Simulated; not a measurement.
The system is SiRu.

```
Ru Si
1.0
     4.70860    0.00000    0.00000
     0.00000    4.70860    0.00000
     0.00000    0.00000    4.70860
Ru Si
4 4
Direct
  0.12941 0.12941 0.12941
  0.37059 0.87059 0.62941
  0.62941 0.37059 0.87059
  0.87059 0.62941 0.37059
  0.83758 0.83758 0.83758
  0.66242 0.16242 0.33758
  0.33758 0.66242 0.16242
  0.16242 0.33758 0.66242
```

The cell comes from a database or a generator and needn't be the stable form of this composition.

* Program: an electronic-structure code
* Task: relaxation of cell and atoms
* Functional: PBE
* Potentials or basis: built-in PAW
* Cutoff: 420 eV (not typed: the program's choice for these potentials)
* k mesh: 6 × 6 × 6
* Occupations: fermi-dirac, width 0.05 eV
* Spin: no spin polarisation

At the start: volume 13.05 Å³/atom.

**Question.** How do energy, volume and symmetry change on relaxing?

**Answer.** It ends after 4 steps and the volume is 13.28 Å³/atom (+1.8 %); space group P2_13 (No. 198, to 0.05 Å).

Step by step:
```csv
step,energy change (eV),largest force (eV/Å),volume (Å³)
1,0.0000,0.0984,104.39
2,-0.0216,0.0093,106.72
3,-0.0232,0.0112,106.26
4,-0.0239,0.0112,106.26
```

Final structure:
```xyz
8
Lattice="4.7366 0.0000 0.0000 0.0000 4.7366 0.0000 0.0000 0.0000 4.7366" Properties=species:S:1:pos:R:3 pbc="T T T"
Ru    0.6111    0.6111    0.6111
Ru    1.7572    4.1255    2.9794
Ru    2.9794    1.7572    4.1255
Ru    4.1255    2.9794    1.7572
Si    3.9668    3.9668    3.9668
Si    3.1380    0.7698    1.5985
Si    1.5985    3.1380    0.7698
Si    0.7698    1.5985    3.1380
```

Caveat: the plane-wave basis is chosen anew once the cell has moved, so the energies of steps on either side of that aren't comparable.

Cost: the PBE cell relaxation behind this (8 atoms in its input) took 22 s on 4 threads of Intel Xeon at 2.5 GHz (Skylake/Cascade Lake), with a peak memory of 0.5 GiB. Launch command: `dft run input.yaml --threads 4 --pin off --max-ram 11264MiB --backend cpu --events-out ev --progress --plain --runs-dir out`. The host was shared, so the time is rough. The program was a development build.
